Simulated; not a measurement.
**Calculated with an electronic-structure code: Ca2CuCl2O2, single run**

Input:

```yaml
crystal:
  lattice:
    - [-1.92960887, 1.92960887, 7.47436443]
    - [1.92960887, -1.92960887, 7.47436443]
    - [1.92960887, 1.92960887, -7.47436443]
  atoms:
    - { symbol: Cu, position: [0.0, 0.0, 0.0] }
    - { symbol: O, position: [0.5, 0.0, 0.5] }
    - { symbol: O, position: [0.0, 0.5, 0.5] }
    - { symbol: Ca, position: [0.3957, 0.3957, 0.0] }
    - { symbol: Ca, position: [0.6043, 0.6043, 0.0] }
    - { symbol: Cl, position: [0.1826, 0.1826, 0.0] }
    - { symbol: Cl, position: [0.8174, 0.8174, 0.0] }
kpoints:
  mp_grid: { grid: [7, 7, 7], shift: [0, 0, 0] }
magnetization:
  spin_polarized: true
scf:
  occupations: { method: gaussian, width: 0.0299 }
hamiltonian:
  pseudopotentials: { kind: paw }
  xc: r2scan
  hubbard: { sites: [{ species: Cu, l: d, u_eff: 4.0 }], double_counting: amf }
basis:
  ecutwfc: 500
output:
  forces: true
  stress: true
  eigenvalues: true
```

Run with:

```bash
dft run input.yaml --threads 1 --pin off --max-ram 2560MiB --backend cpu --events-out ev --progress --plain --runs-dir out
```

Origin of the cell: a database entry, scaled a little.

Output (shortened):

```
basis.fft_grid_basis auto: the FFT boxes are laid along the combinations [[1, 0, 1], [0, 1, 1], [0, 0, 1]] of the cell's own vectors, 3.859, 3.859 and 7.957 Å long. The dense box has 30×30×60 points. […]
Cu: projections on atomic orbitals take those of the free atom [Ne] 3s2 3p6 3d10 4s1, of charge +0.00 (hamiltonian.pseudopotentials.projection_atoms); the dataset's partial waves leave at mos […]
O: projections on atomic orbitals take those of the free atom [He] 2s2 2p4, of charge +0.00 (hamiltonian.pseudopotentials.projection_atoms); the dataset's partial waves leave at most 1.9e-8 o […]
Ca: projections on atomic orbitals take those of the free atom [Ne] 3s2 3p6 4s2, of charge +0.00 (hamiltonian.pseudopotentials.projection_atoms); the dataset's partial waves leave at most 2.9 […]
Cl: projections on atomic orbitals take those of the free atom [Ne] 3s2 3p5, of charge +0.00 (hamiltonian.pseudopotentials.projection_atoms); the dataset's partial waves leave at most 2.1e-7 […]
Pseudopotentials: kind: paw
Pseudopotential: Cu, paw, valence charge 19, recommended cutoff 500 eV (meta_gga), Cu.paw
Pseudopotential: O, paw, valence charge 6, recommended cutoff 500 eV (meta_gga), O.paw
Pseudopotential: Ca, paw, valence charge 10, recommended cutoff 500 eV (meta_gga), Ca.paw
Pseudopotential: Cl, paw, valence charge 7, recommended cutoff 500 eV (meta_gga), Cl.paw
Functional definition: r2SCAN
[… 20 lines left out …]
Initial density: superposition of atomic densities (chi_scale 0.1, normalization cell, long waves kept (reshape's long-wave potential 0.14 eV rms))
Functional: x = r2scan, c = r2scan; τ floored in thin density (d = 2e-4 eV/Å³)
SCF iter   1: F=—  HF=-13592.665371 eV  Δρ=3.30e-2  dr2=1.08e1  dr2_τ=7.39e-2  dr2_m=0.00e0  M=0.000 μB ∫|m|=0.000 μB  defer=1
SCF iter   2: F=—  HF=-13591.689300 eV  Δρ=2.31e-2  dr2=6.22e0  dr2_τ=1.29e-2  dr2_m=0.00e0  M=0.000 μB ∫|m|=0.000 μB  defer=88
SCF iter   3: F=—  HF=-13590.516902 eV  Δρ=2.52e-2  dr2=2.24e0  dr2_τ=2.13e-2  dr2_m=0.00e0  M=0.000 μB ∫|m|=0.000 μB  defer=85
SCF iter   4: F=—  HF=-13589.305339 eV  Δρ=3.76e-2  dr2=5.85e-1  dr2_τ=1.18e-2  dr2_m=1.19e0  M=0.990 μB ∫|m|=0.990 μB  defer=84
SCF iter   5: F=—  HF=-13589.938313 eV  Δρ=1.34e-2  dr2=5.40e-1  dr2_τ=2.81e-3  dr2_m=5.12e-2  M=0.618 μB ∫|m|=0.672 μB  defer=135
SCF iter   6: F=—  HF=-13590.164577 eV  Δρ=5.57e-3  dr2=2.04e-1  dr2_τ=1.20e-3  dr2_m=1.03e-2  M=0.766 μB ∫|m|=0.807 μB  defer=184
SCF iter   7: F=—  HF=-13590.394419 eV  Δρ=2.05e-2  dr2=3.84e-1  dr2_τ=1.65e-3  dr2_m=9.88e-2  M=0.934 μB ∫|m|=0.987 μB  defer=188
SCF iter   8: F=—  HF=-13590.464845 eV  Δρ=8.90e-3  dr2=1.32e-1  dr2_τ=1.32e-3  dr2_m=1.71e-3  M=1.000 μB ∫|m|=1.056 μB  defer=202
SCF iter   9: F=—  HF=-13590.411442 eV  Δρ=3.98e-3  dr2=3.06e-2  dr2_τ=1.18e-4  dr2_m=1.46e-4  M=1.000 μB ∫|m|=1.064 μB  defer=203
SCF iter  10: F=—  HF=-13590.403410 eV  Δρ=1.80e-3  dr2=5.29e-3  dr2_τ=2.51e-5  dr2_m=1.60e-4  M=1.000 μB ∫|m|=1.066 μB  defer=208
SCF iter  11: F=—  HF=-13590.402569 eV  Δρ=5.29e-4  dr2=6.17e-4  dr2_τ=9.12e-6  dr2_m=4.40e-6  M=1.000 μB ∫|m|=1.066 μB  defer=205
SCF iter  12: F=—  HF=-13590.402381 eV  Δρ=5.29e-5  dr2=2.80e-6  dr2_τ=8.57e-8  dr2_m=6.50e-7  M=1.000 μB ∫|m|=1.066 μB  defer=205
SCF iter  13: F=—  HF=-13590.402382 eV  Δρ=1.35e-5  dr2=6.22e-7  dr2_τ=8.64e-9  dr2_m=1.33e-8  M=1.000 μB ∫|m|=1.066 μB  defer=205
SCF iter  14: F=-13590.402382 eV  HF=-13590.402382 eV  Δρ=5.33e-6  dr2=2.89e-8  dr2_τ=6.12e-10  dr2_m=7.85e-9  M=1.000 μB ∫|m|=1.066 μB
SCF iter  15: F=-13590.402382 eV  HF=-13590.402382 eV  Δρ=1.80e-6  dr2=2.71e-9  dr2_τ=4.19e-11  dr2_m=1.15e-9  M=1.000 μB ∫|m|=1.066 μB
SCF 1 converged in 15 iterations: F = -13590.402382 eV  dr2 = 2.71e-9
SCF converged after 15 iterations
Magnetization: 1.0000 μB (33.0000 up, 32.0000 down)
Absolute magnetization: 1.0513 μB (∫|ρ↑−ρ↓|, with the PAW one-centre terms)
Spin contamination: 0.0014 ħ² per cell (⟨S²⟩ above its minimum at these occupations)
Per-site moments (μB) at R_I (Å): [(0.803968, 0.795964), (0.092736, 0.795964), (0.092736, 0.795964), (-0.002420, 1.023328), (-0.002420, 1.023328), (-0.000511, 1.125976), (-0.000511, 1.125976)]
Free energy (F): -13590.402382 eV
Harris-Foulkes:  -13590.402382 eV  (|F-HF|=0.00e0)
Internal energy: -13590.402382 eV  (E = F + TS)
E sigma→0 (E₀):  -13590.402382 eV
Fermi energy:    9.517148 eV
--- Per-component energies (eV) ---
  E_band       = -816.822901
  E_kinetic    = 1530.139563
  E_local      = -10157.398007  (includes V_loc(G=0)·N_el)
  E_nonlocal   = 665.867525
  E_hartree    = 4372.218452
  E_xc         = -716.420554
  E_vxc        = -997.763996  (∫ρ·V_xc dr)
  E_hubbard    = -0.909917  (on-site DFT+U / exact-exchange correction)
  E_vhub       = -1.819868  (the Hubbard potential's part of the band-sum identity)
  E_paw        = -5049.733338  (= ΣΔE_a)
  E_vpaw       = -659.704380  (= ΣTr[D̂ρ^β])
  E_aug_tail   = 0.002378  (compensation charges beyond the density's cutoff)
  E_vtau       = 59.419648  (kinetic-family band-sum trace: ∫τ·v_τ [+ j·A + Jᵃ·Aᵃ] dr)
  E_ewald      = -4233.089350
  E_core_change = -1.079134  (= ΣΔE_core)
  E_smearing   = -0.000000  (= −TS)
  Σ components = -13590.402382   (vs F -13590.402382, Δ=0.00e0)
DFT+U double counting: amf (around mean field; hamiltonian.hubbard.double_counting)
--- Forces (eV/Å), atoms counted from 1 ---
  atom   1  Cu     0.000000     0.000000    -0.000000
  atom   2  O      0.000000     0.000000    -0.000000
  atom   3  O      0.000000     0.000000     0.000000
  atom   4  Ca     0.000000     0.000000     0.106726
  atom   5  Ca    -0.000000    -0.000000    -0.106726
  atom   6  Cl     0.000000     0.000000     0.001795
  atom   7  Cl     0.000000     0.000000    -0.001795
  max |Σ_I F_I| component: 5.53e-17 eV/Å
--- Stress (GPa, compression-positive) ---
        1.372656      -0.000000      -0.000000
       -0.000000       1.372656       0.000000
       -0.000000       0.000000       0.414371
  P = ⅓ Tr σ = 1.0532 GPa (10.532 kbar)
Occupation matrices written to <dir>
```

Caveats: one start, so the magnetic state may not be the lowest; spin is on but no moment was typed.

Time: 80 s on 1 thread of Arm Neoverse V2, with other jobs on the host, peak memory 0.96 GiB, from the program's own first density.
